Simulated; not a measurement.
The cell is COD entry 1523503, as deposited and not checked against the literature; nothing was relaxed. The listed cell was then made from it by scaling, straining or moving an atom.

ZrOs: DFT, PBE, PAW with the program's default frozen-core files, scalar-relativistic. What sets it apart from a plain run of this crystal: z strained by -2 % at fixed volume.

Command: `dft run input.yaml --threads 1 --pin off --max-ram 2048MiB --backend cpu --events-out ev --progress --plain --runs-dir out` The run took 8.2 s on 1 thread of Arm Neoverse V2, with other jobs on the host, peak memory 0.45 GiB.

```yaml
crystal:
  lattice:
    - [3.296127753, 0.0, 0.0]
    - [0.0, 3.296127753, 0.0]
    - [0.0, 0.0, 3.19774]
  atoms:
    - { symbol: Zr, position: [0.5, 0.5, 0.5] }
    - { symbol: Os, position: [0.0, 0.0, 0.0] }
kpoints:
  mp_grid: { grid: [13, 13, 13] }
scf:
  occupations: { method: fermi_dirac, width: 0.03 }
hamiltonian:
  xc: pbe
  pseudopotentials: { kind: paw }
output:
  forces: true
  stress: true
  eigenvalues: true
  efg: { contact_densities: true }
  write_density: true
  write_potential: true
  elf: true
  volumetric_format: npy
```

Output (standing set-up lines are left out):

```
Basis set: ecut = 420 eV, 715 PW (Γ), exchange–correlation on 48×48×48 points (8 copies of the dense FFT grid, shifted against one another)
Symmetry: 16 space group operations
Space group: P4/mmm (ITA 123), of the structure as read, at distance tolerance 3.3e-5 Å
k-points: 196 of 2197
SCF iter   1: F=—  HF=-15569.445590 eV  |F-HF|=—  |Δ(HF+E_count)|=         —  Δρ=2.96e-3  dr2=3.39e-3  ethr=1.77e-3  ⟨swp⟩=4.5  Hψ=14540  notcnv=0
preconditioner: auto → none  [metal: Δε(μ)=0.042 eV  Ē_g=5.214 eV  σ=0.030 eV  W_gap=0.31  n_scr=6 (ndim 8)  ℏωp=21.8 eV  f_vac=0.000  D(μ)=0.47/eV (n_scr^D=0)  sad-step TF]
SCF iter   2: F=—  HF=-15569.445976 eV  |F-HF|=—  |Δ(HF+E_count)|=   3.85e-4  Δρ=1.80e-3  dr2=1.55e-3  ethr=1.21e-5  ⟨swp⟩=2.2  Hψ=5731  notcnv=0
SCF iter   3: F=—  HF=-15569.445805 eV  |F-HF|=—  |Δ(HF+E_count)|=   1.70e-4  Δρ=1.80e-4  dr2=1.44e-5  ethr=5.52e-6  ⟨swp⟩=2.0  Hψ=3862  notcnv=0
SCF iter   4: F=—  HF=-15569.445799 eV  |F-HF|=—  |Δ(HF+E_count)|=   6.11e-6  Δρ=3.67e-5  dr2=2.95e-7  ethr=5.14e-8  ⟨swp⟩=2.0  Hψ=4406  notcnv=0
iter 5 did not close the SCF: its close was put off for the readings that it lacked (scf_convergence_deferred on its scf_iter line)
SCF iter   5: F=-15569.445799 eV  HF=-15569.445799 eV  |F-HF|=5.35e-9  |Δ(HF+E_count)|=   1.91e-8  Δρ=6.26e-6  dr2=1.12e-8  ethr=1.05e-9  ⟨swp⟩=2.3  Hψ=6023  notcnv=0
SCF iter   6: F=-15569.445799 eV  HF=-15569.445799 eV  |F-HF|=9.46e-11  |Δ(HF+E_count)|=   1.49e-9  Δρ=1.25e-6  dr2=3.46e-10  ethr=4.00e-11  ⟨swp⟩=4.7  Hψ=18209  notcnv=0
SCF 1 converged in 6 iterations: F = -15569.445799 eV  dr2 = 3.46e-10
  greatest PAW one-centre occupation: 1.000 electrons in one spin orbital (limit 2), on the Os atom at site 1 (counted from 0), in its partial waves of l = 0
SCF converged after 6 iterations
Free energy (F): -15569.445799 eV
Harris-Foulkes:  -15569.445799 eV  (|F-HF|=9.46e-11)
Internal energy: -15569.444287 eV  (E = F + TS)
E sigma→0 (E₀):  -15569.445043 eV
Entropy (-TS):   -0.001512 eV (-0.756 meV/atom)
Fermi energy:    19.881532 eV
--- Per-component energies (eV) ---
  E_band       = -182.450029
  E_kinetic    = 899.028193
  E_local      = -1540.873844  (includes V_loc(G=0)·N_el)
  E_nonlocal   = 76.873013
  E_hartree    = 574.577092
  E_xc         = -429.870693
  E_vxc        = -476.910066  (∫ρ·V_xc dr)
  E_paw        = -11965.587486  (= ΣΔE_a)
  E_vpaw       = -289.721084  (= ΣTr[D̂ρ^β])
  E_aug_tail   = -0.000050  (compensation charges beyond the density's cutoff)
  E_ewald      = -3183.590513
  E_smearing   = -0.001512  (= −TS)
  E_closure    = -0.000000  (closes the sum)
  Σ components = -15569.445799   (vs F -15569.445799, Δ=0.00e0)
--- Forces (eV/Å), atoms counted from 1 ---
  atom   1  Zr    -0.00000000    -0.00000000    -0.00000000
  atom   2  Os     0.00000000     0.00000000     0.00000000
  max |Σ_I F_I| component: 2.05e-29 eV/Å
--- Stress (GPa, compression-positive) ---
        1.490555      -0.000000       0.000000
       -0.000000       1.490555      -0.000000
        0.000000      -0.000000       8.539262
  P = ⅓ Tr σ = 3.8401 GPa (38.401 kbar)
--- PAW observables at the nuclei: V_zz in 10²¹ V/m², potentials from the cell's mean, atoms counted from 1 ---
  atom   1  Zr V_zz =    +0.348681   η = 0.0000   by run symmetry: allowed
            electrostatic potential = -5936.547204 V   contact ρ = 490534.727979 e/Å³
  atom   2  Os V_zz =    -7.099776   η = 0.0000   by run symmetry: allowed
            electrostatic potential = -15461.513311 V   contact ρ = 10311592.813652 e/Å³
--- Band table (eV; the first three rows and the last of 196) ---
  k-point 0: bands = ["-66.0189", "-28.8636", "-25.4549", "-25.4549", "-25.4108", "-6.7408", "-6.7408", "-6.6903", "11.9094", "14.6629", "14.7306", "18.0970", "18.3979", "18.3979", "21.7940", "22.2462", "25.0515", "25.0515"]
  k-point 1: bands = ["-66.0188", "-28.8619", "-25.4543", "-25.4543", "-25.4147", "-6.7394", "-6.7394", "-6.7272", "12.0454", "14.7263", "14.8433", "18.1406", "18.3692", "18.3692", "21.8732", "22.0718", "24.4498", "24.4498"]
  k-point 2: bands = ["-66.0183", "-28.8572", "-25.4525", "-25.4525", "-25.4258", "-6.8282", "-6.7357", "-6.7357", "12.4401", "14.9137", "15.1586", "18.2671", "18.2963", "18.2963", "21.5918", "22.0859", "23.4109", "23.4109"]
  k-point 195: bands = ["-66.0121", "-28.7436", "-25.5083", "-25.5082", "-25.4959", "-7.1816", "-7.0918", "-7.0902", "16.7746", "16.9117", "16.9870", "17.6803", "17.7042", "17.8711", "20.4456", "20.6533", "24.1228", "24.9034"]
```
